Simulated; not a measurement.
# TaS2: varying the input, part 2 of 2

Aim: change settings of a sound input for TaS2 at random, sound and unsound, see how each run ends, and step back from each failure until it runs.

DFT PBE, scalar-relativistic, plane waves, PAW for the reference; the trials change it, as their inputs show. The steps go on from the part before.

These settings were drawn at random to show what each does; none of the numbers is a converged property of the crystal.

The input of step 2, to which the differences refer:

```yaml
crystal:
  lattice:
    - [3.3828573416, 0.0, 0.0]
    - [-1.6914286708, 2.9296403952, 0.0]
    - [0.0, 0.0, 6.16797857]
  atoms:
    - { symbol: Ta, position: [0.0, 0.0, 0.0] }
    - { symbol: S, position: [0.66666667, 0.33333333, 0.75428212] }
    - { symbol: S, position: [0.33333333, 0.66666667, 0.24571788] }
basis:
  ecutwfc: 420
kpoints:
  mp_grid: { grid: [6, 6, 4] }
hamiltonian:
  xc: pbe
scf:
  occupations: { method: gaussian, width: 0.1 }
output:
  forces: true
  stress: true
  eigenvalues: true
```

## 6. Trial 4

Contents of input.yaml:

```yaml
crystal:
  lattice:
    - [3.3828573416, 0.0, 0.0]
    - [-1.6914286708, 2.9296403952, 0.0]
    - [0.0, 0.0, 6.16797857]
  atoms:
    - { symbol: Ta, position: [0.0, 0.0, 0.0] }
    - { symbol: S, position: [0.6666666667, 0.3333333333, 0.75428212] }
    - { symbol: S, position: [0.3333333333, 0.6666666667, 0.24571788] }
basis:
  ecutwfc: 420
kpoints:
  mp_grid: { grid: [6, 6, 4] }
hamiltonian:
  xc: pbe
scf:
  occupations: { method: fixed }
  max_iter: 79
output:
  forces: true
  stress: true
  eigenvalues: true
```

Run with:

```console
$ dft run input.yaml --threads 1 --pin off --max-ram 1331MiB --backend cpu --events-out ev --progress --plain --runs-dir out
```

Log:

```text
Error: inconsistent input (scf.occupations.method, magnetization): a σ = 0 step fill (method: fixed, or a smearing width below the step floor) cannot realise an odd electron count (25) without a locked total moment — the per-k integer fill puts the same N_el/2 bands in each spin channel; set magnetization.spin_polarized: true with magnetization.spin_locking.lock_magnetization: hard and an odd magnetization.initial_magnetization (the unpaired electron then fills one channel), or use a smearing method with a finite width, such as fermi_dirac
```

It took 0.17 s on 1 thread, shared host; peak memory 0.08 GiB.

The program refuses the input.

With the occupations set back no drawn change is left, and the reference run shows that this converges.

## 7. Trial 5

Contents of input.yaml:

```yaml
crystal:
  lattice:
    - [3.3828573416, 0.0, 0.0]
    - [-1.6914286708, 2.9296403952, 0.0]
    - [0.0, 0.0, 6.16797857]
  atoms:
    - { symbol: Ta, position: [0.0, 0.0, 0.0] }
    - { symbol: S, position: [0.6666666667, 0.3333333333, 0.75428212] }
    - { symbol: S, position: [0.3333333333, 0.6666666667, 0.24571788] }
basis:
  ecutwfc: 540
kpoints:
  mp_grid: { grid: [6, 6, 4] }
hamiltonian:
  xc: pbe
  dispersion: d3bj
scf:
  occupations: { method: gaussian, width: 0.1 }
output:
  forces: true
  stress: true
  eigenvalues: true
magnetization:
  spin_polarized: true
  initial_magnetization: 6.0
```

Run with:

```console
$ dft run input.yaml --threads 1 --pin off --max-ram 1331MiB --backend cpu --events-out ev --progress --plain --runs-dir out
```

Log, cut to the lines that bear on the results:

```text
Warning: RAYON_NUM_THREADS=1 ignored (pool sized by the plan → 1); use --threads N
[...]
Pseudopotentials: kind: paw
Pseudopotential: Ta, paw, valence charge 13, recommended cutoff 420 eV (normal), Ta.paw
Pseudopotential: S, paw, valence charge 6, recommended cutoff 420 eV (normal), S.paw
Functional definition: PBE
[...]
Crystal: 3 atoms, lattice volume = 61.128 Å³
Basis set: ecut = 540 eV, 1751 PW (Γ), exchange–correlation on 54×54×96 points (8 copies of the dense FFT grid, shifted against one another)
Bands: 20, of which v1, the nominal top of the filled ones, is band 13 counted from 1 (12 counted from 0)
Symmetry: 12 space group operations
Space group: P-3m1 (ITA 164), of the structure as read, at distance tolerance 3.9e-5 Å
Magnetic group: BNS 164.85 (UNI 1315), of the structure as read, at distance tolerance 3.9e-5 Å
k-points: 24 of 144
[...]
Starting moments: Σ|m| = 6 μB on 3 of 3 sites
[...]
WARN: the starting moments were not kept: the SCF closed with an absolute magnetisation of 9.1e-6 μB, where they sum to 6 μB in size (3 sites). That is at most 0.1 of that sum. Measured as dr2_m measures the in/out step, that magnetisation stands 1.2e-11 eV from none, at or under the [...]
Absolute magnetization: 0.0000 μB (∫|ρ↑−ρ↓|, with the PAW one-centre terms)
Spin contamination: 0.0000 ħ² per cell (⟨S²⟩ above its minimum at these occupations)
Per-site moments (μB) at R_I (Å): [(4.418939639853265e-6, 1.0197651827762022), (3.0063936798578245e-8, 1.0197651827762022), (3.0063936827416104e-8, 1.0197651827762022)]
Free energy (F): -11740.615378 eV
[...]
E sigma→0 (E₀):  -11740.607647 eV
Entropy (-TS):   -0.015461 eV (-5.154 meV/atom)
Fermi energy:    9.690918 eV
[...]
--- Forces (eV/Å), atoms counted from 1 ---
  atom   1  Ta     0.00000000     0.00000000     0.00000000
  atom   2  S     -0.00000000     0.00000000    -0.14912510
  atom   3  S     -0.00000000     0.00000000     0.14912510
[...]
--- Stress (GPa, compression-positive) ---
       -1.905124       0.000000       0.000000
        0.000000      -1.905124       0.000000
        0.000000       0.000000      -1.408003
  P = ⅓ Tr σ = -1.7394 GPa (-17.394 kbar)
--- Band table (eV; the first three rows and the last of 48) ---
  k-point 0 ↑: bands = ["-59.1970", "-25.6452", "-25.6418", "-25.6418", "-5.1703", "-3.4264", "2.9953", "5.6998", "5.6998", "8.0391", "8.8558", "8.8558", "9.7466", "9.7466", "9.8215", "13.5180", "13.5180", "14.6872", "14.9086", "18.5888"]
[...]
```

Wall time 13 s (1 thread of an x86-64 CPU, shared host); peak memory 0.41 GiB.

The run converges in 14 SCF iterations on 24 irreducible k-points: pressure -1.74 GPa, largest force 0.149 eV/Å, no gap on the mesh, cell moment 0.00 μB. It warns that the starting moments were lost.

## 8. Trial 6

Contents of input.yaml:

```yaml
crystal:
  lattice:
    - [3.3828573416, 0.0, 0.0]
    - [-1.6914286708, 2.9296403952, 0.0]
    - [0.0, 0.0, 6.16797857]
  atoms:
    - { symbol: Ta, position: [0.0, 0.0, 0.0] }
    - { symbol: S, position: [0.6666666667, 0.3333333333, 0.75428212] }
    - { symbol: S, position: [0.3333333333, 0.6666666667, 0.24571788] }
basis:
  ecutwfc: 420
kpoints:
  mp_grid: { grid: [3, 3, 1], shift: [0.5, 0.5, 0] }
hamiltonian:
  xc: pbe
scf:
  occupations: { method: gaussian, width: 0.1 }
  eigensolver: { real_solve: false }
  max_iter: 72
output:
  forces: true
  stress: true
  eigenvalues: true
```

Run with:

```console
$ dft run input.yaml --threads 1 --pin off --max-ram 1331MiB --backend cpu --events-out ev --progress --plain --runs-dir out
```

Log, cut to the lines that bear on the results:

```text
Warning: crystal.symmetry: narrowed to the stabiliser of the k-point mesh — unitary ops 12 → 4; excluded 8 operations that carry a point of the 3×3×1 mesh (shift [0.5, 0.5, 0]) off the mesh (the run samples exactly the mesh kpoints.mp_grid names, as under crystal.symmetry.detect: false, [...]
Warning: RAYON_NUM_THREADS=1 ignored (pool sized by the plan → 1); use --threads N
[...]
Pseudopotentials: kind: paw
Pseudopotential: Ta, paw, valence charge 13, recommended cutoff 420 eV (normal), Ta.paw
Pseudopotential: S, paw, valence charge 6, recommended cutoff 420 eV (normal), S.paw
Functional definition: PBE
[...]
Crystal: 3 atoms, lattice volume = 61.128 Å³
Basis set: ecut = 420 eV, 1185 PW (Γ), exchange–correlation on 48×48×90 points (8 copies of the dense FFT grid, shifted against one another)
Bands: 17, of which v1, the nominal top of the filled ones, is band 13 counted from 1 (12 counted from 0)
Symmetry: 4 space group operations
k-points: 4 of 9
[...]
SCF iter   1: F=—  HF=-11739.377224 eV  |F-HF|=—  |Δ(HF+E_count)|=         —  Δρ=1.18e-2  dr2=7.24e-2  ethr=1.77e-3  ⟨swp⟩=5.5  Hψ=373  notcnv=0
[...]
SCF iter   7: F=-11739.355142 eV  HF=-11739.355142 eV  |F-HF|=6.70e-9  |Δ(HF+E_count)|=   2.23e-7  Δρ=1.05e-5  dr2=7.52e-8  ethr=4.00e-10  ⟨swp⟩=7.2  Hψ=345  notcnv=0
[...]
SCF converged after 7 iterations
Free energy (F): -11739.355142 eV
[...]
E sigma→0 (E₀):  -11739.345109 eV
Entropy (-TS):   -0.020067 eV (-6.689 meV/atom)
Fermi energy:    9.886223 eV
[...]
--- Forces (eV/Å), atoms counted from 1 ---
  atom   1  Ta     0.00000000     0.00000000     0.00000000
  atom   2  S      0.09068509    -0.05235706    -0.29920681
  atom   3  S     -0.09068509     0.05235706     0.29920681
[...]
--- Stress (GPa, compression-positive) ---
        2.415253      -1.201516      -1.095292
       -1.201516       1.027862       0.632367
       -1.095291       0.632367       0.611022
  P = ⅓ Tr σ = 1.3514 GPa (13.514 kbar)
--- Band table (eV) ---
  k-point 0: bands = ["-59.0883", "-25.7134", "-25.6947", "-25.4217", "-4.1637", "-3.4128", "4.2943", "4.7177", "5.0541", "6.0941", "6.4863", "7.7069", "9.8650", "10.6377", "11.9257", "13.0052", "14.5857"]
[...]
```

It took 1.7 s on 1 thread of an x86-64 CPU, shared host; peak memory 0.3 GiB.

The run converges in 7 SCF iterations on 4 irreducible k-points: energy 37.3 meV per atom above the reference, pressure 1.35 GPa, largest force 0.317 eV/Å, no gap on the mesh. It warns that the mesh lowers the symmetry.

## 9. The trials side by side

This closing draws on all 2 parts.

```
trial                                                                                                                        keys drawn  first outcome         set back  last run, energy against the reference (per atom)  its CPU time
    1  the band count, the charge, the wavefunction cutoff, the SCF limits, the k-points, the mixing, the spin settings, the functional      converged             none                                                n/a         4.7 s
    2                                                                                                                        the charge      converged             none                                                n/a         3.8 s
    3                                               the dispersion correction, the SCF limits, the k-points, the mixing, the functional      converged             none                                                n/a         4.6 s
    4                                                                                                                   the occupations        refused  the occupations                                                n/a        0.17 s
    5                                                             the dispersion correction, the wavefunction cutoff, the spin settings      converged             none                                                n/a          13 s
    6                                                                                                          the k-points, the solver      converged             none                                           37.3 meV         1.7 s
```

Of the 6 drawn inputs in this table 5 converged at once. Energies (at zero smearing) are compared only where functional, U, dispersion, potentials, charge, fields and number of atoms are the reference's. Settings here are deliberately varied, not converged.
